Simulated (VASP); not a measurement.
# CdCl2 (R-3m) in VASP: electric field gradients with PBE

Aim: the electric field gradients of CdCl2 with PBE.

Program: VASP 6.6.1. These are calculated values, not measurements. Logs are shortened: lines on timing, memory, paths and dates and some standing lists are left out, and cuts for length are marked.

## 1. Starting point

The structure is trigonal, space group R-3m (No. 166). The conventional cell has a = 3.853 Å, b = 3.853 Å, c = 17.458 Å, α = 90.00°, β = 90.00°, γ = 120.00°. Around Cd (site symmetry -3m) lie 6 Cl at 2.66 Å. Around Cl (site symmetry 3m) lie 3 Cd at 2.66 Å.

## 2. Electric field gradients, PBE

INCAR reads:

```
SYSTEM = CdCl2
PREC = Accurate
ENCUT = 520
EDIFF = 1E-8
ISMEAR = -1
SIGMA = 0.01
LREAL = .FALSE.
LASPH = .TRUE.
NELM = 100
ALGO = Fast
ISIF = 2
LWAVE = .FALSE.
LCHARG = .FALSE.
GGA = PE
LEFG = .TRUE.
NBANDS = 20
```

KPOINTS reads:

```
Automatic mesh
0
G
  9 9 9
  0 0 0
```

POSCAR reads:

```
CdCl2
1.0
    1.9267278752      1.1123968574      5.8192110649
   -1.9267278752      1.1123968574      5.8192110649
    0.0000000000     -2.2247937148      5.8192110649
Cd Cl
1 2
Direct
    0.0000000000      0.0000000000      0.0000000000
    0.7500000000      0.7500000000      0.7500000000
    0.2500000000      0.2500000000      0.2500000000
```

Potentials or basis: VASP PAW PBE potentials, release 64 (Cd, Cl).

The run is started by

```sh
$ cat potpaw_PBE.64/Cd/POTCAR potpaw_PBE.64/Cl/POTCAR > POTCAR
$ mpirun -np 1 vasp_std > vasp.out
```

OUTCAR:

```text
SYSTEM = CdCl2
   PREC = Accurate
   ENCUT = 520
   EDIFF = 1E-8
   ISMEAR = -1
   LREAL = .FALSE.
   LASPH = .TRUE.
   NELM = 100
   ISIF = 2
   GGA = PE

 ion  position               nearest neighbor table
   1  0.000  0.000  0.000-   2 2.66   3 2.66   2 2.66   2 2.66   3 2.66   3 2.66
   2  0.750  0.750  0.750-   1 2.66   1 2.66   1 2.66
   3  0.250  0.250  0.250-   1 2.66   1 2.66   1 2.66

  LATTYP: Found a trigonal (rhomboedric) cell.
 ALAT       =     6.2300019656
 COS(alpha) =     0.8087090652

  Lattice vectors:

 A1 = (   1.9267278752,   1.1123968574,   5.8192110649)
 A2 = (  -1.9267278752,   1.1123968574,   5.8192110649)
 A3 = (   0.0000000000,  -2.2247937148,   5.8192110649)

Analysis of symmetry for initial positions (statically):
=====================================================================
 Subroutine PRICEL returns:
 Original cell was already a primitive cell.

 Routine SETGRP: Setting up the symmetry group for a
 trigonal (rhombohedral) supercell.

 Subroutine GETGRP returns: Found 12 space group operations
 (whereof 12 operations were pure point group operations)
 out of a pool of 12 trial point group operations.

The static configuration has the point symmetry D_3d.

Analysis of symmetry for dynamics (positions and initial velocities):
=====================================================================
 Subroutine PRICEL returns:
 Original cell was already a primitive cell.

 Routine SETGRP: Setting up the symmetry group for a
 trigonal (rhombohedral) supercell.

 Subroutine GETGRP returns: Found 12 space group operations
 (whereof 12 operations were pure point group operations)
 out of a pool of 12 trial point group operations.

The dynamic configuration has the point symmetry D_3d.

 Subroutine INISYM returns: Found 12 space group operations
 (whereof 12 operations are pure point group operations),
 and found     1 'primitive' translations

----------------------------------------------------------------------------------------

                                     Primitive cell

  volume of cell :      74.8334

  direct lattice vectors                    reciprocal lattice vectors
     1.926727875  1.112396857  5.819211065     0.259507327  0.149826625  0.057281533
    -1.926727875  1.112396857  5.819211065    -0.259507327  0.149826625  0.057281533
     0.000000000 -2.224793715  5.819211065     0.000000000 -0.299653250  0.057281533

  length of vectors
     6.230001966  6.230001966  6.230001966     0.305079079  0.305079079  0.305079079

  position of ions in fractional coordinates (direct lattice)
     0.000000000  0.000000000  0.000000000
     0.750000000  0.750000000  0.750000000
     0.250000000  0.250000000  0.250000000

  ion indices of the primitive-cell ions
   primitive index   ion index
                 1           1
                 2           2
                 3           3

----------------------------------------------------------------------------------------

 KPOINTS: Automatic mesh

Automatic generation of k-mesh.
 Grid dimensions read from file:
 generate k-points for:    9    9    9

 Generating k-lattice:

  Cartesian coordinates                     Fractional coordinates (reciprocal lattice)
     0.028834147  0.016647403  0.006364615     0.111111111  0.000000000 -0.000000000
    -0.028834147  0.016647403  0.006364615     0.000000000  0.111111111 -0.000000000
     0.000000000 -0.033294806  0.006364615    -0.000000000 -0.000000000  0.111111111

  Length of vectors
     0.033897675  0.033897675  0.033897675

  Shift w.r.t. Gamma in fractional coordinates (k-lattice)
     0.000000000  0.000000000  0.000000000

 Subroutine IBZKPT returns following result:
 ===========================================

 Found     85 irreducible k-points:

 Following reciprocal coordinates:
            Coordinates               Weight
  0.000000  0.000000  0.000000      1.000000
  0.111111  0.000000  0.000000      6.000000
  0.222222  0.000000 -0.000000      6.000000
  0.333333  0.000000 -0.000000      6.000000
  0.444444  0.000000 -0.000000      6.000000
  0.111111  0.111111  0.000000      6.000000
[... 16 lines left out ...]
 -0.333333  0.333333  0.000000      6.000000
  0.444444  0.444444 -0.000000      6.000000
 [... further k-points ...]
   k-points           NKPTS =     85   k-points in BZ     NKDIM =     85   number of bands    NBANDS=     20
   number of dos      NEDOS =    301   number of ions     NIONS =      3
   total plane-waves  NPLWV = 110592
   dimension x,y,z NGX =    48 NGY =   48 NGZ =   48
   dimension x,y,z NGXF=    96 NGYF=   96 NGZF=   96
   ions per type =               1   2
   NGX,Y,Z   is equivalent  to a cutoff of  12.81, 12.81, 12.81 a.u.
   NGXF,Y,Z  is equivalent  to a cutoff of  25.62, 25.62, 25.62 a.u.
 SYSTEM =  CdCl2
   PREC   = accura    normal or accurate (medium, high low for compatibility)
   ISTART =      0    job   : 0-new  1-cont  2-samecut
   ICHARG =      2    charge: 1-file 2-atom 10-const
   ISPIN  =      1    spin polarized calculation?
   LNONCOLLINEAR =      F non collinear calculations
   LSORBIT =      F    spin-orbit coupling
   LASPH  =      T    aspherical Exc in radial PAW
   ENCUT  =  520.0 eV  38.22 Ry    6.18 a.u.  11.58 11.58 11.58*2*pi/ulx,y,z
   NELM   =    100;   NELMIN=  2; NELMDL= -5     # of ELM steps
   EDIFF  = 0.1E-07   stopping-criterion for ELM
   LREAL  =      F    real-space projection
   EDIFFG = 0.1E-06   stopping-criterion for IOM
   NSW    =      0    number of steps for IOM
   IBRION =     -1    ionic relax: 0-MD 1-quasi-New 2-CG
   NFREE  =      0    steps in history (QN), initial steepest desc. (CG)
   ISIF   =      2    stress and relaxation
   ISYM   =      2    0-nonsym 1-usesym 2-fastsym
   POTIM  = 0.5000    time-step for ionic-motion
   TEBEG  =    0.0;   TEEND  =   0.0 temperature during run
   PSTRESS=    0.0 pullay stress
   NELECT =      26.0000    total number of electrons
   NUPDOWN=      -1.0000    fix difference up-down
   EMIN   =  10.00;   EMAX   =-10.00  energy-range for DOS
   EFERMI =   0.00;   METHOD = LEGACY
   ISMEAR =    -1;   SIGMA  =   0.01  broadening in eV -4-tet -1-fermi 0-gaus
   EFERMI_NEDOS =   21; number of points for ismear=-14 and -15
   IALGO  =     68    algorithm
   IMIX   =      4    mixing-type and parameters
     AMIX     =   0.40;   BMIX     =  1.00
     AMIX_MAG =   1.60;   BMIX_MAG =  1.00
  volume/ion in A,a.u.               =      24.94       168.33
  Fermi-wavevector in a.u.,A,eV,Ry     =   1.150891  2.174868 18.021592  1.324550
  Thomas-Fermi vector in A             =   2.287552
   LORBIT       =      0    0 simple, 1 ext, 2 COOP (PROOUT), +10 PAW based schemes
   GGA     = PE    functional components
   LHFCALC =     F    Hartree Fock is set to
   AEXX    =    0.0000 exact exchange contribution
   IVDW    =     0    specifies the selected vdW correction
   LEPSILON=     F    determine dielectric tensor
   LRPA    =     F    only Hartree local field effects (RPA)
 non-spin polarized calculation
 RMM-DIIS sequential band-by-band and
  energy-cutoff  :      520.00
  volume of cell :       74.83
 maximum number of plane-waves:      2031
   NGX = 23   NGY = 23   NGZ = 23

 number of electron      25.9999998 magnetization

 Free energy of the ion-electron system (eV)
  ---------------------------------------------------
  ext. energy  EPLUGINS =         0.00000000
  ---------------------------------------------------
  free energy    TOTEN  =        -7.64561641 eV

  energy without entropy =       -7.64561641  energy(sigma->0) =       -7.64561641

 E-fermi :  -0.0775     XC(G=0):  -8.8509

 val. band max:       -0.2989417790   @ k =   0.4444   0.4444  -0.0000
 cond. band min:       3.1118775333   @ k =   0.0000   0.0000   0.0000
 fundamental gap:      3.4108193123
 Fermi energy:        -0.0775411755

 k-point     1 :       0.0000    0.0000    0.0000
  band No.  band energies     occupation
      1     -14.0341      2.00000
      2     -13.3140      2.00000
      3      -6.8315      2.00000
      4      -6.8315      2.00000
      5      -6.6795      2.00000
      6      -6.4310      2.00000
[... 12 lines left out ...]
     19      11.5494      0.00000
     20      11.5494      0.00000
[... 507 lines left out ...]
 k-point    24 :       0.4444    0.4444   -0.0000
  band No.  band energies     occupation
      1     -13.4841      2.00000
      2     -13.4130      2.00000
      3      -6.7259      2.00000
      4      -6.6836      2.00000
      5      -6.4347      2.00000
      6      -6.3226      2.00000
[... 12 lines left out ...]
     19      10.6055      0.00000
     20      12.5046      0.00000

 [... further k-points ...]
[... 5 lines left out ...]
  --------------------------------------------------------------------------------------
  -------------------------------------------------------------------------------------
  Total        0.7786966      0.7786966      0.7006165     -0.0000000     -0.0000000      0.0000000
  in kB       16.6718342     16.6718342     15.0001444     -0.0000000     -0.0000000      0.0000000
  external PRESSURE =      16.1146043 kB  Pullay stress =       0.0000000 kB

 VOLUME and BASIS-vectors are now :
 -----------------------------------------------------------------------------
  energy-cutoff  :      520.00
  volume of cell :       74.83
      direct lattice vectors                 reciprocal lattice vectors
     1.926727875  1.112396857  5.819211065     0.259507327  0.149826625  0.057281533
    -1.926727875  1.112396857  5.819211065    -0.259507327  0.149826625  0.057281533
     0.000000000 -2.224793715  5.819211065     0.000000000 -0.299653250  0.057281533

 POSITION                                       TOTAL-FORCE (eV/Angst)
 -----------------------------------------------------------------------------------
      0.00000      0.00000      0.00000         0.000000      0.000000      0.000000
      0.00000      0.00000     13.09322        -0.000000      0.000000     -0.060572
      0.00000      0.00000      4.36441        -0.000000      0.000000      0.060572
 -----------------------------------------------------------------------------------
    total drift:                               -0.000000      0.000000      0.000000

  FREE ENERGIE OF THE ION-ELECTRON SYSTEM (eV)
  ---------------------------------------------------
  free  energy   TOTEN  =        -7.6456164113 eV

  energy  without entropy=       -7.6456164113  energy(sigma->0) =       -7.64561641

 Electric field gradients (V/A^2)
---------------------------------------------------------------------
 ion       V_xx      V_yy      V_zz      V_xy      V_xz      V_yz
---------------------------------------------------------------------
   1      -9.769    -9.769    19.538     0.000     0.000    -0.000
   2      13.511    13.511   -27.022    -0.000     0.000    -0.000
   3      13.511    13.511   -27.022    -0.000     0.000    -0.000
---------------------------------------------------------------------

 Electric field gradients after diagonalization (V/A^2)
 (convention: |V_zz| > |V_xx| > |V_yy|)
----------------------------------------------------------------------
 ion       V_xx      V_yy      V_zz     asymmetry (V_yy - V_xx)/ V_zz
----------------------------------------------------------------------
   1      -9.769    -9.769    19.538       0.000
   2      13.511    13.511   -27.022       0.000
   3      13.511    13.511   -27.022       0.000
----------------------------------------------------------------------

           NMR quadrupolar parameters

 Cq : quadrupolar parameter    Cq=e*Q*V_zz/h
 eta: asymmetry parameters     (V_yy - V_xx)/ V_zz
 Q  : nuclear electric quadrupole moment in mb (millibarn)
----------------------------------------------------------------------
 ion       Cq(MHz)       eta       Q (mb)
----------------------------------------------------------------------
   1       0.047       0.000       1.000
   2      -0.065       0.000       1.000
   3      -0.065       0.000       1.000
----------------------------------------------------------------------
```

Wall time 4.7 min (1 thread of Intel Xeon Platinum 8375C at 2.90GHz (Ice Lake), shared host); peak memory 0.38 GiB.

What came out:

```
Free energy            : -7.6456 eV
Pressure               : 1.6 GPa
Largest force          : 0.061 eV/Å
Band gap on the k mesh : 3.41 eV, indirect (least direct gap 3.60 eV)
```

Forces on the atoms (eV/Å):
```
Cd   0.000  0.000  0.000
Cl   0.000  0.000 -0.061
Cl   0.000  0.000  0.061
```

Stress tensor (GPa, compression positive):
```
1.67 0.00 0.00
0.00 1.67 0.00
0.00 0.00 1.50
```

Electric field gradients, principal values (V/Å²):
```csv
atom,Vxx,Vyy,Vzz
1 Cd,-9.769,-9.769,19.538
2 Cl,13.511,13.511,-27.022
3 Cl,13.511,13.511,-27.022
```

Caveat: an odd mesh through Γ misses points on the zone boundary, where band edges often lie. A hybrid or GW would open this gap; PBE tends to underestimate it.
